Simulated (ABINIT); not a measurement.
The system is P2W.

```
CELL_PARAMETERS angstrom
4.25000 -1.58400 0.00000
4.25000 1.58400 0.00000
-3.66134 0.00000 6.50659
ATOMIC_POSITIONS crystal
W 0.15820 0.15820 0.70650
W 0.84180 0.84180 0.29350
P 0.40120 0.40120 0.60320
P 0.59880 0.59880 0.39680
P 0.86200 0.86200 0.97590
P 0.13800 0.13800 0.02410
```

Base run:

```yaml
Program: ABINIT 10.8.3 (patched build)
Functional: PBEsol
Potentials_or_basis: JTH PAW PBE v2.0
Cutoff: 544 eV
k_mesh: 9 × 9 × 4
Occupations: fermi-dirac, width 0.05 eV
Spin: no spin polarisation
```

Its results: band gap on the k mesh none (metal or under the smearing width); pressure -2.1 GPa; largest force 0.158 eV/Å.

**Question.** The run is repeated on the same cell with these changes: functional from PBEsol to LDA; potentials or basis from JTH PAW PBE v2.0 to JTH PAW LDA v2.0. What comes out?

**Answer.** Band gap on the k mesh none (metal or under the smearing width); pressure -5.7 GPa; largest force 0.169 eV/Å.

Caveats: the PAW data sets were made with another functional, which shifts forces and pressure a little (some runs); spin-orbit coupling is left out, which moves the levels of the heavy elements (some runs).

Wall time of the runs with 6 atoms in the input: PBEsol single point, 95 s; LDA band structure, 1.8 min. They ran on 4 MPI ranks of Arm Neoverse V2. Launch command: `mpirun --bind-to none -np 4 abinit run.abi > log 2>&1`. This isn't a like-for-like benchmark. The hosts were shared, so the times are rough.
